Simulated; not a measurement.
AlGaP2: a bulk modulus from differences

It was relaxed at this level from a Materials Project cell.

Method: DFT PBE, scalar-relativistic, plane waves, PAW. The final run on the 4-atom cell used 420 eV, a Γ-centred 8×8×6 mesh, 0.02 eV smearing and no spin polarisation.

```yaml
crystal:
  lattice:
    - [3.89608, 0.00000, 0.00000]
    - [0.00000, 3.89608, 0.00000]
    - [0.00000, 0.00000, 5.50200]
  atoms:
    - { symbol: Al, position: [0.50000, 0.50000, 0.50000] }
    - { symbol: Ga, position: [0.00000, 0.00000, 0.00000] }
    - { symbol: P, position: [0.00000, 0.50000, 0.25116] }
    - { symbol: P, position: [0.50000, 0.00000, 0.74884] }
```

The cell was set to several volumes, with shape and atoms relaxed at each where symmetry leaves them free. Pressure is positive in compression, and energies count from the lowest row.

```tsv
row	V (Å³/atom)	P (GPa)	ΔE (meV/atom)	gap on mesh (eV)
1	18.374	13.45	94.3	1.40
2	19.000	9.25	50.1	1.48
3	19.627	?	?	?
4	20.253	2.63	5.0	1.61
5	20.879	0.03	0.0	1.67
6	21.506	-2.19	4.3	1.57
7	22.132	-4.07	16.7	1.48
8	22.967	-6.14	43.5	1.37
```

Q: Find B = −V·ΔP/ΔV from rows 4 and 6 and from rows 1 and 2, and from the two its slope B′ and its value B0 at zero pressure.

A: Rows 4 and 6 give −(20.253 + 21.506)/2 × (-2.19 − (2.63))/(21.506 − 20.253) = 80.3 GPa at a mean pressure of 0.22 GPa. Rows 1 and 2 give −(18.374 + 19.000)/2 × (9.25 − (13.45))/(19.000 − 18.374) = 125.4 GPa at a mean pressure of 11.35 GPa. So B′ = (125.4 − 80.3)/(11.35 − (0.22)) = 4.05 and B0 = 80.3 − 4.05 × (0.22) = 79.4 GPa. A third-order Birch–Murnaghan fit to all the energies gives B0 = 79.6 GPa and B′ = 4.3.

Q: Estimate the pressure and energy of row 3.

A: From row 5, V0 = 20.879 × (1 + (0.03)/79.4) = 20.887 Å³/atom. Murnaghan's form P = (B0/B′)·[(V0/V)^B′ − 1] gives (79.4/4.05) × [(20.887/19.627)^4.05 − 1] = 5.62 GPa; the computed pressure is 5.68 GPa, so the estimate is off by -0.06 GPa. The work of compression from row 4, with the mean of the two pressures, gives ΔE = 5.0 + (5.62 + 2.63)/2 × (20.253 − 19.627)/160.2 × 1000 = 21.1 meV/atom (1 eV/Å³ = 160.2 GPa); the computed value is 21.1 meV/atom.

Q: Fit the gap against pressure through the other rows and estimate it at the computed pressure of row 3.

A: Over the 7 rows the mean pressure is 1.8514 GPa and the mean gap is 1.511 eV. The sums of products of deviations are S_xx = 308.4 and S_xy = -0.6574, so the slope is -0.6574/308.4 = -0.002132 (r = -0.14, rms misfit 0.10 eV). At 5.68 GPa the line gives 1.511 + (-0.002132) × (5.68 − 1.8514) = 1.50 eV. The computed value is 1.55 eV, so the line is off by -0.05 eV, no more than the largest miss among the fitted rows (0.16 eV). The rows follow a line poorly: the gap bends, or the lowest transition changes along the series.

Kohn–Sham gaps at this level usually fall short of measured ones. All volumes keep the k mesh of the relaxed cell. A structure relaxed within its symmetry needn't be a true minimum.

Wall times with 4 atoms in the input, where recorded: PBE fixed-volume relaxation (7 runs), 20 to 35 s each; PBE cell relaxation, 60 s. They ran on one thread of Intel Xeon Platinum 8488C (Sapphire Rapids). Launch command: `dft run input.yaml --threads 1 --pin off --max-ram 2560MiB --backend cpu --events-out ev --progress --plain --runs-dir out`. This isn't a like-for-like benchmark. The hosts were shared, so the times are rough. The program was a development build.
